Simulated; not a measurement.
## 17O NMR of the central transition in VOF3

Cell: a Materials Project structure (computed, not necessarily an observed phase).

```cif
data_VOF3
_symmetry_space_group_name_H-M 'P2_1/c'
_symmetry_Int_Tables_number 14
_cell_length_a 5.2979
_cell_length_b 7.9012
_cell_length_c 9.0932
_cell_angle_alpha 90.000
_cell_angle_beta 110.007
_cell_angle_gamma 90.000
loop_
_atom_site_label
_atom_site_type_symbol
_atom_site_symmetry_multiplicity
_atom_site_Wyckoff_symbol
_atom_site_fract_x
_atom_site_fract_y
_atom_site_fract_z
V V 4 e 0.8636 0.6756 0.4519
O O 4 e 0.9312 0.9400 0.1108
F9 F 4 e 0.8511 0.2700 0.0707
F11 F 4 e 0.7125 0.8571 0.4939
F12 F 4 e 0.5923 0.5947 0.2957
```

One atom of each set is listed.

Computed with an electronic-structure code: DFT, r2SCAN, plane waves and PAW, scalar-relativistic, 500 eV cutoff, Γ-centred 5×3×3 k-points, Fermi–Dirac smearing 0.02 eV.

17O has I = 5/2 and Q = -25.58 mb (Pyykkö 2018); at 9.4 T its Larmor frequency is ν₀ = 54.3 MHz. Only the quadrupole interaction is simulated: positions count from each site's isotropic chemical shift, and J coupling is left out, as are shift anisotropy and dipolar coupling, which fast spinning averages.

(1) Simulate the second-order pattern (fast magic-angle spinning, Gaussian broadening 0.03 kHz) of site O (1 V at 1.64 Å; also 1 V at 2.32 Å).

## Answers

(1) The calculation gives C_Q = 1.41 MHz and η = 0.49, so ν_Q = 0.212 MHz and the centre of gravity lies at -4.38 ppm (-0.238 kHz).

```
offset (kHz)  height
     -0.5975       0
     -0.5711       5
     -0.5447       9
     -0.5183      10
     -0.4919      10
     -0.4655      13
     -0.4391      27
     -0.4127      34
     -0.3863      39
     -0.3599      45
     -0.3334      68
     -0.3070     100
     -0.2806      83
     -0.2542      74
     -0.2278      75
     -0.2014      84
     -0.1750      99
     -0.1486      81
     -0.1222      65
     -0.0958      56
     -0.0694      51
     -0.0430      44
     -0.0165      18
      0.0099       1
```

At this cell the r2SCAN pressure is -6 GPa, so with r2SCAN the cell would shrink if it were relaxed. The entry's cell may itself be off. The largest force is 1.8 eV/Å, so the atoms aren't at the calculated equilibrium and relaxing them would move these values.

The run took 2.4 min of wall time (2.4 min of CPU time) and 1.5 GiB at its peak, on 1 thread of Arm Neoverse V1 (aarch64; 8 cores open to the job, memory cap 2.5 GiB, no GPU), a shared host with a load of 0.7 a core.
